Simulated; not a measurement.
BiBrO: what symmetry allows forces and stress to be

```xyz
6
Lattice="3.8107 0.0000 0.0000 0.0000 3.8107 0.0000 0.0000 0.0000 8.6137" Properties=species:S:1:pos:R:3 pbc="T T T"
Bi    0.0000    1.9053    1.2641
Bi    1.9053    0.0000    7.3497
Br    0.0000    1.9053    5.5868
Br    1.9053    0.0000    3.0269
O     0.0000    0.0000    0.0000
O     1.9053    1.9053    0.0000
```

The calculation used DFT PBE, scalar-relativistic, plane waves, PAW.

Cutoff 420 eV; k points 8×8×4 on the computed 6-atom cell (Γ-centred); Gaussian smearing, width 0.02 eV; no spin polarisation.

This distorted cell has space group P4/nmm, with 16 operations.

Q: Without a calculation: in which directions can each atom feel a force?

A: A force must be left unchanged by every operation that keeps its atom in place, so it lies in the space that those operations leave fixed. Atoms that the group maps onto each other feel forces of one size.
```
atom site symmetry operations at the site equivalent to atom allowed force (Cartesian)
 Bi1            4mm                       8                   1   along (0.00, 0.00, 1.00)
 Bi2            4mm                       8                   1   along (0.00, 0.00, 1.00)
 Br3            4mm                       8                   3   along (0.00, 0.00, 1.00)
 Br4            4mm                       8                   3   along (0.00, 0.00, 1.00)
  O5           -4m2                       8                   5                       none
  O6           -4m2                       8                   5                       none
```

That leaves 2 independent force components of 18. A relaxation in this cell that keeps the symmetry moves the atoms in these directions alone.

Q: And the stress tensor?

A: It must be invariant under the point group, which leaves 2 independent components: yz, xz, xy vanish; xx = yy.

Q: Do the computed values obey this?

A: Yes. Forces (eV/Å):
```
Bi1  0.000  0.000  1.171
Bi2  0.000  0.000 -1.171
Br3  0.000  0.000  0.506
Br4  0.000  0.000 -0.506
O5   0.000  0.000  0.000
O6   0.000  0.000  0.000
```

Stress (GPa, compression positive, xx yy zz yz xz xy): 7.32 7.32 2.89 0.00 0.00 0.00. The program imposes the same operations on density, forces and stress, so this confirms the analysis and is no independent test of the calculation.

Spin–orbit coupling is left out, which can shift energies with elements as heavy as these.

Run time: the PBE single point behind this (6 atoms in its input) took 23 s (wall time) on one thread (processor not recorded). The program was a development build.
